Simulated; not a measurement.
# InTe: clusters, part 2 of 2

This session works out what cutting a small cluster costs and what it does to the gap, starting from InTe.

DFT PBE, scalar-relativistic, plane waves, PAW. Earlier steps stand in the parts before.

## Step 4: The output, continued: cluster of 10 atoms cut as a sphere about bond

Output, continued:

```text
SCF iter   7: F=—  HF=-62885.828255 eV  |F-HF|=—  |Δ(HF+E_count)|=   1.45e-4  Δρ=3.63e-5 (↑2.10e-5 ↓3.63e-5)  dr2=4.58e-5  dr2_m=1.89e-5  M=1.000 μB ∫|m|=1.119 μB  β_m=0.69  ethr=1.14e-7  ⟨swp⟩=2.0  Hψ=255  notcnv=0  defer=20
SCF iter   8: F=—  HF=-62885.828306 eV  |F-HF|=—  |Δ(HF+E_count)|=   5.16e-5  Δρ=1.75e-5 (↑1.28e-5 ↓1.75e-5)  dr2=7.74e-5  dr2_m=2.43e-6  M=0.999 μB ∫|m|=1.122 μB  β_m=0.54  ethr=1.25e-8  ⟨swp⟩=22.0  Hψ=1861  notcnv=0
iter 9 did not close the SCF: its close was put off for a magnetic moment that had not settled (scf_convergence_deferred on its scf_iter line)
SCF iter   9: F=-62885.828295 eV  HF=-62885.828298 eV  |F-HF|=2.91e-6  |Δ(HF+E_count)|=   7.98e-6  Δρ=6.94e-6 (↑5.44e-6 ↓6.94e-6)  dr2=4.47e-6  dr2_m=6.98e-7  M=0.999 μB ∫|m|=1.123 μB  β_m=0.51  ethr=1.25e-8  ⟨swp⟩=12.5  Hψ=1416  notcnv=0
iter 10 did not close the SCF: its close was put off for a magnetic moment that had not settled (scf_convergence_deferred on its scf_iter line)
SCF iter  10: F=-62885.828299 eV  HF=-62885.828299 eV  |F-HF|=1.03e-7  |Δ(HF+E_count)|=   3.51e-7  Δρ=2.46e-6 (↑1.64e-6 ↓2.46e-6)  dr2=1.14e-7  dr2_m=9.43e-8  M=0.999 μB ∫|m|=1.123 μB  β_m=0.59  ethr=3.08e-9  ⟨swp⟩=10.5  Hψ=1242  notcnv=0
SCF iter  11: F=-62885.828299 eV  HF=-62885.828299 eV  |F-HF|=7.07e-9  |Δ(HF+E_count)|=   2.11e-7  Δρ=7.39e-7 (↑5.99e-7 ↓7.39e-7)  dr2=1.87e-8  dr2_m=9.13e-9  M=0.999 μB ∫|m|=1.123 μB  ethr=7.89e-11  ⟨swp⟩=8.0  Hψ=1206  notcnv=0
SCF 3 converged in 11 iterations: F = -62885.828299 eV  dr2 = 1.87e-8
relax step   3: F+E_penalty+E_count = -62885.82829878 eV  Δ(F+E_penalty+E_count) = -3.055e-1 eV  max|allowed force component| = 6.413e-1 eV/Å  Δτ_max = 0.1950 Å  (11 SCF iters, dr2 threshold 1.82e-5 eV, accepted)
[... 13 lines left out ...]
relax step   4: F+E_penalty+E_count = -62886.02601708 eV  Δ(F+E_penalty+E_count) = -1.977e-1 eV  max|allowed force component| = 4.290e-1 eV/Å  Δτ_max = 0.1949 Å  (8 SCF iters, dr2 threshold 1.00e-4 eV, accepted)
[... 13 lines left out ...]
relax step   5: F+E_penalty+E_count = -62886.12277680 eV  Δ(F+E_penalty+E_count) = -9.676e-2 eV  max|allowed force component| = 1.556e-1 eV/Å  Δτ_max = 0.1985 Å  (8 SCF iters, dr2 threshold 8.24e-5 eV, accepted)
[... 15 lines left out ...]
relax step   6: F+E_penalty+E_count = -62886.15395940 eV  Δ(F+E_penalty+E_count) = -3.118e-2 eV  max|allowed force component| = 7.704e-2 eV/Å  Δτ_max = 0.1380 Å  (9 SCF iters, dr2 threshold 3.19e-6 eV, accepted)
[... 17 lines left out ...]
relax step   7: F+E_penalty+E_count = -62886.14927833 eV  Δ(F+E_penalty+E_count) = +4.681e-3 eV  max|allowed force component| = 1.409e-1 eV/Å  Δτ_max = 0.0654 Å  (11 SCF iters, rejected (line search))
[... 16 lines left out ...]
relax step   8: F+E_penalty+E_count = -62886.15764822 eV  Δ(F+E_penalty+E_count) = -3.689e-3 eV  max|allowed force component| = 4.712e-2 eV/Å  Δτ_max = 0.0319 Å  (10 SCF iters, accepted)
SCF iter   1: F=—  HF=-62886.158045 eV  |F-HF|=—  |Δ(HF+E_count)|=         —  Δρ=1.68e-4 (↑1.47e-4 ↓1.68e-4)  dr2=6.94e-4  dr2_m=4.69e-4  M=1.000 μB ∫|m|=1.140 μB  β_m=0.30  ethr=7.30e-6  ⟨swp⟩=3.0  Hψ=368  notcnv=0  defer=20
preconditioner: auto → Resta (q_TF=auto, 1.675 Å⁻¹)  ε∞=1.3  [insulator: Δε(μ)=0.250 eV  Ē_g=12.165 eV  σ=0.050 eV  W_gap=1.00  n_scr=212 (ndim 8)  ℏωp=6.9 eV  f_vac=0.789  D(μ)=0.06/eV (n_scr^D=0)  ε∞_Penn≈1.3  vacuum switching on, ρ_ref=1.1e-2 e/Å³]
spin=Collinear: Resta preconditioning applied to the charge; magnetization (m = ρ↑ − ρ↓) channel mixes plain (no charge-response kernel on spin).
SCF iter   2: F=—  HF=-62886.158070 eV  |F-HF|=—  |Δ(HF+E_count)|=   2.49e-5  Δρ=1.17e-4 (↑1.05e-4 ↓1.17e-4)  dr2=1.69e-4  dr2_m=2.44e-4  M=1.000 μB ∫|m|=1.140 μB  β_m=0.47  ethr=4.79e-7  ⟨swp⟩=2.0  Hψ=222  notcnv=0  defer=20
SCF iter   3: F=—  HF=-62886.158209 eV  |F-HF|=—  |Δ(HF+E_count)|=   1.39e-4  Δρ=4.60e-5 (↑4.19e-5 ↓4.60e-5)  dr2=1.08e-4  dr2_m=3.69e-5  M=1.000 μB ∫|m|=1.140 μB  β_m=0.46  ethr=1.17e-7  ⟨swp⟩=2.0  Hψ=279  notcnv=0  defer=20
SCF iter   4: F=—  HF=-62886.158213 eV  |F-HF|=—  |Δ(HF+E_count)|=   3.95e-6  Δρ=1.12e-5 (↑8.15e-6 ↓1.12e-5)  dr2=3.94e-6  dr2_m=1.89e-6  M=1.000 μB ∫|m|=1.140 μB  β_m=0.46  ethr=7.47e-8  ⟨swp⟩=2.5  Hψ=285  notcnv=0  defer=20
SCF iter   5: F=—  HF=-62886.158206 eV  |F-HF|=—  |Δ(HF+E_count)|=   6.67e-6  Δρ=2.92e-6 (↑2.46e-6 ↓2.92e-6)  dr2=3.08e-7  dr2_m=1.26e-7  M=1.000 μB ∫|m|=1.140 μB  β_m=0.53  ethr=2.72e-9  ⟨swp⟩=2.0  Hψ=281  notcnv=0  defer=20
SCF iter   6: F=—  HF=-62886.158206 eV  |F-HF|=—  |Δ(HF+E_count)|=   1.70e-7  Δρ=1.16e-6 (↑1.01e-6 ↓1.16e-6)  dr2=1.05e-7  dr2_m=2.11e-8  M=1.000 μB ∫|m|=1.140 μB  β_m=0.51  ethr=6.90e-11  ⟨swp⟩=18.0  Hψ=1339  notcnv=0
iter 7 did not close the SCF: its close was put off for a magnetic moment that had not settled (scf_convergence_deferred on its scf_iter line)
SCF iter   7: F=-62886.158206 eV  HF=-62886.158206 eV  |F-HF|=1.22e-8  |Δ(HF+E_count)|=   2.65e-8  Δρ=5.19e-7 (↑4.64e-7 ↓5.19e-7)  dr2=4.01e-9  dr2_m=5.01e-9  M=1.000 μB ∫|m|=1.140 μB  β_m=0.60  ethr=6.90e-11  ⟨swp⟩=9.0  Hψ=1010  notcnv=0
iter 8 did not close the SCF: its close was put off for a magnetic moment that had not settled (scf_convergence_deferred on its scf_iter line)
SCF iter   8: F=-62886.158206 eV  HF=-62886.158206 eV  |F-HF|=1.16e-10  |Δ(HF+E_count)|=   1.67e-8  Δρ=1.78e-7 (↑1.67e-7 ↓1.78e-7)  dr2=1.87e-9  dr2_m=5.97e-10  M=1.000 μB ∫|m|=1.140 μB  β_m=0.58  ethr=2.77e-12  ⟨swp⟩=5.5  Hψ=1036  notcnv=0
SCF iter   9: F=-62886.158206 eV  HF=-62886.158206 eV  |F-HF|=3.78e-10  |Δ(HF+E_count)|=   1.76e-9  Δρ=7.39e-8 (↑7.39e-8 ↓7.39e-8)  dr2=7.31e-10  dr2_m=9.87e-11  M=1.000 μB ∫|m|=1.140 μB  ethr=1.29e-12  ⟨swp⟩=5.5  Hψ=965  notcnv=0
SCF 9 converged in 9 iterations: F = -62886.158206 eV  dr2 = 7.31e-10
relax step   9: F+E_penalty+E_count = -62886.15820615 eV  Δ(F+E_penalty+E_count) = -5.579e-4 eV  max|allowed force component| = 1.836e-2 eV/Å  Δτ_max = 0.0160 Å  (9 SCF iters, accepted)
WARN: The output density's exchange-correlation potential varies sharply where the density is thin. Do not read a vacuum level from v_tot or v_xc, or from such a field of the output density. On a cell that repeats whose density bears no net charge and no dipole along the vacuum's axis use v_es (v_loc + v_h of the components); under efield.dipole_correction with no amplitude use v_es + v_field, which holds any external_charges[].barrier, or the levels of the report's work_function block, which leave it out; under a non-zero efield.amplitude the vacuum is tilted and has no level; on a cell that repeats and bears such a dipole with no correction it is tilted too, and efield.dipole_correction with no amplitude gives each side of its ramp a level where efield: is served; in a cell that repeats whose density bears a net charge (total_charge, or a fill off its count) it is curved and has none; of a slab under crystal.periodic whose density bears no net charge use v_es, which has a level on each side, short of where the two are joined; of another it falls or rises all the way out and has none; of a slab beside external_charges read slab_vacuum_level instead, which it has where they leave it neutral. The grid or the basis barely resolves most such structure, and the values can differ between equally converged runs; as a rule a tighter scf.convergence.dr2_threshold does not remove it. Where the density itself ripples (under the LDA too) a higher basis.ecutwfc lessens it. The files hold the spikes' plane waves up to the density's cutoff. Files: v_tot_of_output_density and the like, and their columns of v_z.tsv (output.write_potential); v_xc_of_output_density and the like, and their columns of v_comp_z.tsv (output.write_potential_components). Measured: with its Gaussian average of σ = 0.25 Å subtracted twice, the exchange-correlation potential is over 0.1 eV at 19064 of the grid points where the equally averaged density (valence and model cores) is under 1e-3 e/Å³, and 2.68 eV at the most among them, at an averaged density of 8.6e-7 e/Å³. The input density's (outcome.potential() and, of a run that writes arrays, v_tot and v_xc) is over 0.1 eV, so measured, at 19080 points of its own thin density, 2.69 eV at the most. See output.write_potential in the manual, Limitations
SCF converged after 9 iterations
Magnetization: 1.0000 μB (73.0000 up, 72.0000 down)
Absolute magnetization: 1.1458 μB (∫|ρ↑−ρ↓|, with the PAW one-centre terms)
Spin contamination: 0.0029 ħ² per cell (⟨S²⟩ above its minimum at these occupations)
Per-site moments (μB) at R_I (Å): [(0.0026208038620477467, 1.162929827656221), (0.12683031101464404, 1.1629641075704549), (0.12683031101464376, 1.1629641075704547), (0.005054050421467741, 1.256721976734084), (0.005054050421467949, 1.2567219767340838), (0.12675574529506153, 1.162929827656221), (0.12675574529506162, 1.1629298276562214), (0.005074222376354852, 1.2566556662902293), (0.005074222376354753, 1.2566556662902293), (-0.005172462176968529, 1.1722026195951283)]
Free energy (F): -62886.158206 eV
Harris-Foulkes:  -62886.158206 eV  (|F-HF|=3.78e-10)
Internal energy: -62886.158124 eV  (E = F + TS)
E sigma→0 (E₀):  -62886.158165 eV
Entropy (-TS):   -0.000082 eV (-0.008 meV/atom)
Fermi energy:    -3.142587 eV
--- Per-component energies (eV) ---
  E_band       = -3134.206530
  E_kinetic    = 2095.275106
  E_local      = -48176.086569  (includes V_loc(G=0)·N_el)
  E_nonlocal   = 279.484902
  E_hartree    = 23529.621363
  E_xc         = -1692.774341
  E_vxc        = -1007.024970  (∫ρ·V_xc dr)
  E_paw        = -44066.469779  (= ΣΔE_a)
  E_vpaw       = -3385.096661  (= ΣTr[D̂ρ^β])
  E_aug_tail   = -0.000763  (compensation charges beyond the density's cutoff)
  E_ewald      = 5144.791957
  E_smearing   = -0.000082  (= −TS)
  E_closure    = 0.000000  (closes the sum)
  Σ components = -62886.158206   (vs F -62886.158206, Δ=0.00e0)
--- Forces (eV/Å), atoms counted from 1 ---
  atom   1  In     0.00000000     0.01836063     0.00000000
  atom   2  Te    -0.01757666    -0.01027169     0.00000000
  atom   3  Te     0.01757666    -0.01027169     0.00000000
  atom   4  In     0.00000000     0.00441712    -0.00256074
  atom   5  In     0.00000000     0.00441712     0.00256074
  atom   6  Te    -0.00000000    -0.01024469    -0.01756748
  atom   7  Te    -0.00000000    -0.01024469     0.01756748
  atom   8  In    -0.00259822     0.00443378     0.00000000
  atom   9  In     0.00259822     0.00443378     0.00000000
  atom  10  Te     0.00000000     0.00496864     0.00000000
  max |Σ_I F_I| component: 1.70e-6 eV/Å
--- Band table (eV) ---
  k-point 0 ↑: bands = ["-39.1841", "-39.1828", "-39.1826", "-39.1817", "-39.1810", "-39.1775", "-39.1773", "-39.1739", "-39.1412", "-39.1266", "-39.1264", "-39.1026", "-39.0999", "-39.0913", "-39.0907", "-39.0905", "-39.0900", "-39.0784", "-39.0778", "-39.0777", "-39.0772", "-39.0564", "-39.0552", "-39.0550", "-39.0538", "-17.5221", "-17.4604", "-17.4019", "-17.4018", "-17.3384", "-17.3208", "-17.3113", "-17.3105", "-17.3055", "-17.3001", "-17.2961", "-17.2953", "-17.2887", "-17.2363", "-17.2360", "-17.2354", "-17.2338", "-17.1989", "-17.1964", "-17.1956", "-17.1890", "-17.1799", "-17.1746", "-17.1737", "-17.1696", "-14.0062", "-13.2527", "-13.2187", "-13.2185", "-12.6920", "-8.1058", "-7.6086", "-7.6082", "-7.3440", "-6.9580", "-5.5707", "-5.5702", "-5.1780", "-5.0197", "-4.6178", "-4.6176", "-4.0266", "-3.8201", "-3.8193", "-3.6543", "-3.3992", "-3.3981", "-3.3382", "-2.8666", "-1.9479", "-1.2838", "-0.9522", "-0.9504", "-0.7163", "-0.6601", "-0.0760", "0.1550", "0.1626", "0.1983", "0.6948", "0.7258", "0.7569", "0.9376", "1.2783", "1.4638"]
  k-point 0 ↓: bands = ["-39.1494", "-39.1482", "-39.1479", "-39.1472", "-39.1472", "-39.1439", "-39.1437", "-39.1426", "-39.1403", "-39.1279", "-39.1277", "-39.1031", "-39.1009", "-39.0701", "-39.0695", "-39.0693", "-39.0687", "-39.0542", "-39.0536", "-39.0533", "-39.0529", "-39.0390", "-39.0377", "-39.0375", "-39.0364", "-17.4966", "-17.4581", "-17.3992", "-17.3992", "-17.3421", "-17.3190", "-17.3095", "-17.3087", "-17.3035", "-17.2984", "-17.2941", "-17.2933", "-17.2867", "-17.2359", "-17.2356", "-17.2350", "-17.2334", "-17.1969", "-17.1947", "-17.1939", "-17.1866", "-17.1772", "-17.1716", "-17.1708", "-17.1669", "-13.9070", "-13.2143", "-13.0702", "-13.0699", "-12.5412", "-8.0282", "-7.5888", "-7.5884", "-7.3075", "-6.9347", "-5.3971", "-5.3965", "-5.1117", "-4.9676", "-4.5785", "-4.5784", "-3.9767", "-3.7756", "-3.7747", "-3.5943", "-3.2707", "-3.2697", "-3.0215", "-2.7939", "-1.9426", "-1.2185", "-0.9455", "-0.9438", "-0.6547", "-0.6212", "-0.0707", "0.1770", "0.1849", "0.2221", "0.7295", "0.7605", "0.7916", "0.9629", "1.3255", "1.5198"]
--- Relaxed structure (9 steps of the walk, 8 accepted, 0 SCFs on fresh bases) ---
  F+E_penalty+E_count = -62886.15820615 eV   max|allowed force component| = 1.836e-2 eV/Å
  atoms:
    - { symbol: In, position: [0.49999999999999994, 0.44005661807536123, 0.49999999999999994] }
    - { symbol: Te, position: [0.32093699068046727, 0.35922304847872016, 0.49999999999999994] }
    - { symbol: Te, position: [0.6790630093195326, 0.35922304847872016, 0.49999999999999994] }
    - { symbol: In, position: [0.49999999999999994, 0.6110491986310194, 0.2923173182381117] }
    - { symbol: In, position: [0.49999999999999994, 0.6110491986310194, 0.7076826817618881] }
    - { symbol: Te, position: [0.49999999999999994, 0.35921296517201984, 0.32792204077015996] }
    - { symbol: Te, position: [0.49999999999999994, 0.35921296517201984, 0.67207795922984] }
    - { symbol: In, position: [0.283947420776, 0.6110588704735257, 0.49999999999999994] }
    - { symbol: In, position: [0.7160525792239998, 0.6110588704735257, 0.49999999999999994] }
    - { symbol: Te, position: [0.49999999999999994, 0.6788552164140683, 0.49999999999999994] }
--- Löwdin populations: 10 sites ---
  site symbol       q [e]    m [muB]
     0     In     12.8803    -0.0302
     1     Te     16.0863     0.2425
     2     Te     16.0863     0.2425
     3     In     12.8445     0.0163
     4     In     12.8445     0.0163
     5     Te     16.0864     0.2423
     6     Te     16.0864     0.2423
     7     In     12.8450     0.0164
     8     In     12.8450     0.0164
     9     Te     16.1108    -0.0102
  spilling = 0.001962 (of n_electrons = 145.000000)
```

It took 1.8 min on 4 threads of Intel Xeon Platinum 8488C (Sapphire Rapids), shared host; peak memory 2.4 GiB.

Relaxation path:

| step | energy from step 1 (eV/cell) | largest force component (eV/Å) |
| --- | --- | --- |
| 1 | 0.0000 | 1.0048 |
| 2 | -0.7467 | 0.5389 |
| 3 | -1.0522 | 0.6413 |
| 4 | -1.2499 | 0.4290 |
| 5 | -1.3467 | 0.1556 |
| 6 | -1.3778 | 0.0770 |
| 7x | -1.3732 | 0.1409 |
| 8 | -1.3815 | 0.0471 |
| 9 | -1.3821 | 0.0184 |

Step 1 is the start. 1 step was tried and not accepted (marked x).

Largest move: In1, 0.86 Å.

Per atom:

| atom | moment in the atom's sphere (μB) | Löwdin electrons |
| --- | --- | --- |
| In1 | 0.00 | 12.88 |
| Te2 | 0.13 | 16.09 |
| Te3 | 0.13 | 16.09 |
| In4 | 0.01 | 12.84 |
| In5 | 0.01 | 12.84 |
| Te6 | 0.13 | 16.09 |
| Te7 | 0.13 | 16.09 |
| In8 | 0.01 | 12.84 |
| In9 | 0.01 | 12.84 |
| Te10 | -0.01 | 16.11 |

The Löwdin counts miss 0.28 of the 145 electrons, which the atomic orbitals do not span, so they are no charges.

Density in a lattice plane of the grid's cell (edges 11.90 and 15.40 Å, at 0.500 of the third edge), which holds In and Te.

Values in e/Å³, 12 rows by 10 columns:
```
 0.00  0.00  0.00  0.00  0.00  0.00  0.00  0.00  0.00  0.00
 0.00  0.00  0.00  0.00  0.01  0.01  0.02  0.01  0.00  0.00
 0.00  0.00  0.01  0.19  0.26  0.12  2.63  0.22  0.01  0.00
 0.00  0.00  0.04  2.01  6.40  0.21  2.89  0.21  0.01  0.00
 0.00  0.00  0.01  0.14  0.35  0.13  0.16  0.28  0.04  0.00
 0.00  0.00  0.00  0.04  5.17  1.87  0.70 13.23  0.16  0.00
 0.00  0.00  0.01  0.14  0.35  0.13  0.16  0.28  0.04  0.00
 0.00  0.00  0.04  2.01  6.40  0.21  2.89  0.21  0.01  0.00
 0.00  0.00  0.01  0.19  0.26  0.12  2.63  0.22  0.01  0.00
 0.00  0.00  0.00  0.00  0.01  0.01  0.02  0.01  0.00  0.00
 0.00  0.00  0.00  0.00  0.00  0.00  0.00  0.00  0.00  0.00
 0.00  0.00  0.00  0.00  0.00  0.00  0.00  0.00  0.00  0.00
```
Columns run along the first of these edges and rows up along the second, over one cell in 10 and 12 even steps from the bottom left corner. Atoms in the plane (fractional): In at (0.44, 0.50), In at (0.61, 0.29), In at (0.61, 0.71), Te at (0.36, 0.33), Te at (0.36, 0.67), Te at (0.68, 0.50).

ELF in the same plane.

Ten even steps from '0' (0.00) to '9' (0.88):
```
000000000000000000
000000000003664200
000000100037998510
000024541155799720
000268776232379610
001487127320256100
001487016423230000
000157666213564100
000001322256468510
000000210254017720
000001322256468510
000157666213564100
001487016423230000
001487127320256100
000268776232379610
000024541155799720
000000100037998510
000000000003664200
000000000000000000
000000000000000000
```
Columns run along the first of these edges and rows up along the second, over one cell in 18 and 20 even steps from the bottom left corner. Atoms in the plane (fractional): In at (0.44, 0.50), In at (0.61, 0.29), In at (0.61, 0.71), Te at (0.36, 0.33), Te at (0.36, 0.67), Te at (0.68, 0.50).

Both are smooth fields of the valence electrons: close to the nuclei they are not physical.

Spin density (up less down) in a lattice plane of the grid's cell (edges 11.90 and 15.40 Å, at 0.500 of the third edge), which holds In and Te.

Values in e/Å³, 12 rows by 10 columns:
```
0.00 0.00 0.00 0.00 0.00 0.00 0.00 0.00 0.00 0.00
0.00 0.00 0.00 0.00 0.00 0.00 0.00 0.00 0.00 0.00
0.00 0.00 0.00 0.02 0.03 0.00 0.00 0.00 0.00 0.00
0.00 0.00 0.00 0.00 0.00 0.00 0.00 0.00 0.00 0.00
0.00 0.00 0.00 0.01 0.02 0.00 0.00 0.00 0.00 0.00
0.00 0.00 0.00 0.00 0.00 0.00 0.00 0.00 0.00 0.00
0.00 0.00 0.00 0.01 0.02 0.00 0.00 0.00 0.00 0.00
0.00 0.00 0.00 0.00 0.00 0.00 0.00 0.00 0.00 0.00
0.00 0.00 0.00 0.02 0.03 0.00 0.00 0.00 0.00 0.00
0.00 0.00 0.00 0.00 0.00 0.00 0.00 0.00 0.00 0.00
0.00 0.00 0.00 0.00 0.00 0.00 0.00 0.00 0.00 0.00
0.00 0.00 0.00 0.00 0.00 0.00 0.00 0.00 0.00 0.00
```
Columns run along the first of these edges and rows up along the second, over one cell in 10 and 12 even steps from the bottom left corner. Atoms in the plane (fractional): In at (0.44, 0.50), In at (0.61, 0.29), In at (0.61, 0.71), Te at (0.36, 0.33), Te at (0.36, 0.67), Te at (0.68, 0.50).

The highest ELF values outside the cores: 0.88 outside the outer layer, 2.0 Å from In; 0.82 beside Te, off the lines to its neighbours, 1.5 Å from Te; 0.69 on the Te–In line, 1.3 Å from Te.

## Step 5: A run with other settings

Contents of input.yaml:

```yaml
crystal:
  lattice:
    - [14.8, 0.0, 0.0]
    - [0.0, 11.9, 0.0]
    - [0.0, 0.0, 15.4]
  atoms:
    - { symbol: In, position: [0.5, 0.3679252849, 0.5], spin: 0.4 }
    - { symbol: Te, position: [0.2876095797, 0.3679252849, 0.5], spin: 0.4 }
    - { symbol: Te, position: [0.7123904203, 0.3679252849, 0.5], spin: 0.4 }
    - { symbol: In, position: [0.5, 0.6320747151, 0.2958845311], spin: 0.4 }
    - { symbol: In, position: [0.5, 0.6320747151, 0.7041154689], spin: 0.4 }
    - { symbol: Te, position: [0.5, 0.3679252849, 0.2958845311], spin: 0.4 }
    - { symbol: Te, position: [0.5, 0.3679252849, 0.7041154689], spin: 0.4 }
    - { symbol: In, position: [0.2876095797, 0.6320747151, 0.5], spin: 0.4 }
    - { symbol: In, position: [0.7123904203, 0.6320747151, 0.5], spin: 0.4 }
    - { symbol: Te, position: [0.5, 0.6320747151, 0.5], spin: 0.4 }
basis:
  ecutwfc: 420
  ecutrho_ratio: 0
kpoints:
  mp_grid: { grid: [1, 1, 1] }
hamiltonian:
  xc: pbe
scf:
  occupations: { method: gaussian, width: 0.05 }
  max_iter: 60
output:
  forces: true
  eigenvalues: true
magnetization:
  spin_polarized: true
relax:
  adjacent_minimum: "off"
  f_tol: 0.03
  max_steps: 40
```

Run with:

```
dft run input.yaml --threads 4 --pin off --max-ram 11264MiB --backend cpu --events-out ev --progress --plain --runs-dir out
```

The program printed:

```text
Error: invalid value for `basis.ecutrho_ratio`: must be in [1, 1024]; got 0
```

Run time: 0.05 s. Hardware: 4 threads of Intel Xeon Platinum 8488C (Sapphire Rapids), shared host; peak memory 0.096 GiB.

## Step 6: Diagnosis

Nothing was computed: the input was turned down at the start. Its message: «invalid value for `basis.ecutrho_ratio`: must be in [1, 1024]; got 0»

Look at the input: basis.ecutrho_ratio is 0. A value lies outside the range that the key allows.

Remedy: delete basis.ecutrho_ratio (the default then holds).

Read-outs of the relaxation:

* excess energy (eV per host atom): 0.581
* gap on the mesh (eV): 0.25
* Fermi level under vacuum (eV): 4.63
* moment (μB per cell): 1.00

## Step 7: What came out

The summary covers parts 1 to 2.

```
                                            quantity                                                                                                                     value
cluster of 10 host atoms, cut as a sphere about bond  excess energy 0.581 eV per host atom; gap on the mesh 0.25 eV; Fermi level under vacuum 4.63 eV; moment 1.00 μB per cell
   step 5, run with ecutrho_ratio 0 (against step 3)                                                                                                                   refused
```

Atoms at the surface miss neighbours, which is what the excess energy pays for. The gap exceeds that of the bulk (none); in so small an object the levels are discrete. Semilocal functionals place such gaps too low. A moment of up to 1.0 μB a cell appears; one spin start was tried, so other spin states may lie lower. The starts' symmetry was kept, so distortions that break it were not tested. Spin-orbit coupling is left out, which matters for the bands of Te.
